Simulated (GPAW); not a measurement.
Crystal: NbRh.

```
Rh Nb
1.0
     2.84200    0.00000    0.00000
     0.00000    2.84200    0.00000
     0.00000    0.00000    3.80900
Rh Nb
1 1
Direct
  0.50000 0.50000 0.50000
  0.00000 0.00000 0.00000
```

Base run:

```yaml
Program: GPAW 26.7.0
Functional: RPBE
Potentials_or_basis: the program's PAW data sets (release 1.2.1) made for this functional
Cutoff: 600 eV
Basis: pw
k_mesh: 9 × 9 × 7
Occupations: fermi-dirac, width 0.05 eV
Spin: no spin polarisation
```

Its results: pressure 11.4 GPa.

Problem. The run is repeated on the same cell with these changes: functional from RPBE to revPBE; band points from 60 to 80. What comes out?

Solution. Pressure 10.2 GPa.

Timing: of two timed runs behind this (inputs of 2 atoms), the shorter needed 52 s of wall time and the longer 58 s, on one thread of Arm Neoverse V2. The hosts were shared with other jobs.
